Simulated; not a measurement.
## Two states of CuF2

```
Cu F
1.0
     6.62483    0.00000    0.00000
     0.00000    4.57372    0.00000
    -2.77331    0.00000    4.59556
Cu F
4 8
Cartesian
  0.0000 0.0000 0.0000
  3.3124 0.0000 0.0000
  -1.3867 2.2869 2.2978
  1.9258 2.2869 2.2978
  0.0289 1.3575 1.3561
  3.3413 1.3575 1.3561
  1.8968 3.6443 0.9416
  5.2093 3.6443 0.9416
  0.5102 3.2162 3.2394
  3.8226 3.2162 3.2394
  -1.3577 0.9294 3.6539
  1.9547 0.9294 3.6539
```

Method: PBE, with U = 1.99 eV and J = 0.4 eV on Cu d (all-electron-ortho-atomic projectors); PAW, plane waves to 420 eV, 3×4×4 (shifted by 0.5, 0, 0 steps) mesh, fermi-dirac occupations (width 0.0289 eV), atoms fixed.

State A: Cu1 down, Cu2 up, Cu3 up, Cu4 down (collinear spin). State B: Cu1 up, Cu2 up, Cu3 down, Cu4 down (collinear spin).

Which state is lower, and how do they differ?

State A is lower by 2.0 meV an atom at zero smearing.

```
state  free energy (meV/atom)  largest moment in a small sphere (μB)  net moment (μB/cell)  gap on mesh (eV)  pressure (GPa)  largest force (eV/Å)
    A                     0.0                                   0.69                  0.00              1.16             3.8                  0.03
    B                     2.0                                   0.69                  0.00              1.02             3.9                  0.04
```

Origin: a database entry at a rescaled volume. Caveats: an odd or shifted mesh can miss the band edges, so this level's true gap may be smaller.

Time and hardware: of two timed runs behind this (inputs of 12 atoms), the shorter needed 55 s of wall time and the longer 69 s, on 2 threads (processor not recorded). The program was a development build.
